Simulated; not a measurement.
Equation of state of CdTe

```
CELL_PARAMETERS angstrom
4.62467 0.00000 0.00000
-2.31233 4.00508 0.00000
0.00000 0.00000 10.49998
ATOMIC_POSITIONS crystal
Cd 0.00000 0.49363 0.66667
Cd 0.50637 0.50637 0.00000
Cd 0.49363 0.00000 0.33333
Te 0.00000 0.49712 0.16667
Te 0.50288 0.50288 0.50000
Te 0.49712 0.00000 0.83333
```

Structure from Materials Project entry mp-1492 (possibly hypothetical), not relaxed further.

No spin–orbit coupling, which matters for the heavy atoms here.

Levels of theory: DFT, PBE, all-electron LAPW, scalar-relativistic; DFT, PBE, PAW with the program's default frozen-core files, scalar-relativistic.

For LAPW: a Γ-centred 9×9×4 k mesh, Fermi–Dirac smearing of 0.03 eV, basis error target 0.5 meV/atom, no spin polarisation. PAW takes a cutoff of 420 eV at this cell. The runs share mesh, smearing and spin set-up. Plane-wave (PAW) pressures include the program's estimate of the Pulay term.

The cell above is scaled evenly, with fractional coordinates and shape held.

```
V/V(cell)  V (Å³/atom)  P, LAPW (GPa)  P, PAW (GPa)
   0.9400       30.469           2.58          2.57
   0.9600       31.117           1.55          1.54
   0.9800       31.765           0.64          0.63
   0.9900       32.090           0.22          0.21
   1.0000       32.414          -0.18         -0.19
   1.0100       32.738          -0.55         -0.56
   1.0200       33.062          -0.90         -0.91
   1.0400       33.710          -1.55         -1.56
   1.0600       34.359          -2.12         -2.13
```

(1) What do Birch–Murnaghan fits to the pressures give?

## Answers

(1) LAPW: V0 = 32.27 Å³/atom, B0 = 39 GPa, B0′ = 4.8; PAW: V0 = 32.26 Å³/atom, B0 = 39 GPa, B0′ = 4.8.

Run times: 18 timed runs behind this (inputs of 6 atoms) needed 9.8 s to 3.7 min of wall time each (median 70 s), on 2 threads of various Arm Neoverse and Intel Xeon processors. Launch command: `dft run input.yaml --threads 2 --pin off --max-ram 6144MiB --backend cpu --events-out ev --progress --plain --runs-dir out`. The hosts were shared, so the times are rough. The program was a development build.
